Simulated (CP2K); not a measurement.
**P2W under changes of volume**

One of the cells (14.601 Å³/atom); the others are scaled copies at fixed shape and fractional positions:

```xyz
6
Lattice="4.5356 0.0000 0.0000 3.4292 2.9685 0.0000 -3.4308 -1.2787 6.5066" Properties=species:S:1:pos:R:3 pbc="T T T"
W    -1.1638   -0.4338    4.5969
W     5.6978    2.1236    1.9097
P     1.1260    0.4197    3.9248
P     3.4080    1.2702    2.5818
P     3.5175    1.3110    6.3498
P     1.0165    0.3788    0.1568
```

| Item | Value |
| --- | --- |
| Program | CP2K 2026.2 |
| Functional | PBEsol |
| Potentials or basis | POTENTIAL_UZH W GTH-PBE-q14, P GTH-PBE-q5; TZVP-MOLOPT-PBE-GTH basis |
| Density cutoff | 6123 eV |
| k mesh | 9 × 9 × 4 |
| Occupations | fermi-dirac, width 0.05 eV |
| Spin | no spin polarisation |

```csv
volume (Å³/atom),energy over the lowest point (meV/atom),pressure (GPa),largest force (eV/Å)
13.725,30.56,13.5,0.463
14.017,11.19,8.0,0.327
14.309,1.33,3.0,0.207
14.601,0.00,-1.4,0.128
14.893,?,?,?
15.185,19.47,-8.9,0.250
15.477,38.77,-12.1,0.307
```

Problem. What does the run at 14.893 Å³/atom give?

Solution. Energy over the lowest point 6.31 meV/atom; pressure -5.4 GPa; largest force 0.190 eV/Å.

Worked out: A Birch-Murnaghan fit of order 3 (a polynomial in V^(-2/3)) to the other rows has its minimum at 14.50 Å³/atom with B0 = V·E''(V) = 216 GPa and B' = 4.4 at fixed shape and positions, which overstates the stiffness. It gives 6.31 meV/atom at 14.893 Å³/atom, against the run's 6.31, and -dE/dV = -5.4 GPa, against -5.4.

Energies are extrapolated to zero smearing.

Caveats: the potentials were made for another functional, which shifts forces and pressure; the basis of atomic orbitals isn't converged, which shifts pressures, moduli and gaps.

Cost: 7 timed runs behind this (PBEsol single point; inputs of 6 atoms) took 51 to 64 s of wall time each (median 54 s), on 3 MPI ranks of Arm Neoverse V1. Launch command: `OMP_NUM_THREADS=1 mpirun -n 3 cp2k.psmp -i p2w_eos.inp -o p2w_eos.out`. The hosts were shared with other jobs.
